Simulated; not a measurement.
Write the native input for the program that does the following.

- Task: relaxation of cell and atoms
- Functional: PBEsol
- Potentials or basis: all-electron LAPW, scalar-relativistic
- Basis error allowed: 0.001 eV/atom
- k mesh: 7 × 7 × 7
- Occupations: fermi-dirac, width 0.05 eV
- Spin: no spin polarisation
- Target pressure: 10 GPa

The system is Pb.

```
CELL_PARAMETERS angstrom
0.00000 3.43900 3.43900
3.43900 0.00000 3.43900
3.43900 3.43900 0.00000
ATOMIC_POSITIONS crystal
Pb 0.25000 0.25000 0.25000
Pb 0.00000 0.00000 0.00000
```

This isn't the form of Pb at room conditions, which is fcc.

These files were run (other wordings do the same):

input.yaml

```yaml
crystal:
  lattice:
    - [0.0, 3.4390000555, 3.4390000555]
    - [3.4390000555, 0.0, 3.4390000555]
    - [3.4390000555, 3.4390000555, 0.0]
  atoms:
    - { symbol: Pb, position: [0.25, 0.25, 0.25] }
    - { symbol: Pb, position: [0.0, 0.0, 0.0] }
kpoints:
  mp_grid: { grid: [7, 7, 7] }
scf:
  occupations: { method: fermi_dirac, width: 0.05 }
hamiltonian:
  xc: pbesol
  pseudopotentials: { kind: all_electron, lapw: { basis_error: 0.001 } }
output:
  forces: true
  stress: true
relax:
  f_tol: 0.005
  max_steps: 60
  cell: { p_target: 10 }
```

Potentials or basis: all-electron LAPW, scalar-relativistic.

Launch:

```console
$ dft run input.yaml --threads 1 --pin off --max-ram 3072MiB --backend cpu --events-out ev --progress --plain --runs-dir out
```

It gave:

```
Relaxed volume                                         : 33.74 Å³/atom
Relaxed cell                                           : a = 4.570 Å, b = 4.570 Å, c = 4.570 Å, α = 60.00°, β = 60.00°, γ = 60.00°
Space group after relaxing (to 0.05 Å)                 : Fd-3m (No. 227)
Energy change on relaxing (the enthalpy is what falls) : +191.9 meV/atom
Ionic steps                                            : 5
Pressure after relaxing                                : 10.0 GPa
```

Caveat: the volume moved by over 15 %.

It took 62 s on 1 thread of Intel(R) Xeon(R) Processor @ 2.50GHz (Skylake/Cascade Lake) (shared host), peak memory 0.36 GiB.
